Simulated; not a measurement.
A plane-wave DFT run (scalar-relativistic PAW potentials unless the input names others): input and command.

```yaml
crystal:
  lattice:
    - [2.0630318762, 3.5732760273, 0.0]
    - [0.0051575274, -0.0029776998, 6.854794341]
    - [6.1842335086, -3.5704688809, 0.0062387022]
  atoms:
    - { symbol: Zn, position: [0.0, 1.0068946975, 0.0005903037], spin: 2.0 }
    - { symbol: Zn, position: [0.5, 0.9698379127, 0.5008995496] }
    - { symbol: Cd, position: [0.5, 0.5178722554, 0.8570727224] }
    - { symbol: Cd, position: [1.0, 0.5207874022, 0.3077171619] }
    - { symbol: S, position: [0.5, 0.8921965027, 0.8410637336] }
    - { symbol: S, position: [1.0, 0.8899976246, 0.3270867427] }
    - { symbol: S, position: [0.0, 0.3534370995, -0.0055029242] }
    - { symbol: Te, position: [0.5, 0.3529765053, 0.5044060436] }
basis:
  ecutwfc: 420
kpoints:
  mp_grid: { grid: [6, 4, 4] }
hamiltonian:
  xc: pbe
scf:
  occupations: { method: gaussian, width: 0.02 }
  max_iter: 100
output:
  forces: true
  eigenvalues: true
  stress: true
```

```bash
dft run input.yaml --threads 1 --pin off --max-ram 2560MiB --backend cpu --events-out ev --progress --plain --runs-dir out
```

Task: What will the program do with this input?

Result: The program refuses it, because of a moment without spin polarisation (crystal.atoms[0].spin: not typed → 2.0). Without that key it is accepted.

Abridged log:
```
Error: inconsistent input (magnetization.spin_polarized): false but per-atom `spin:`, `per_species`, `initial_magnetization`, `magnetic_field`, or `spin_locking` is set
```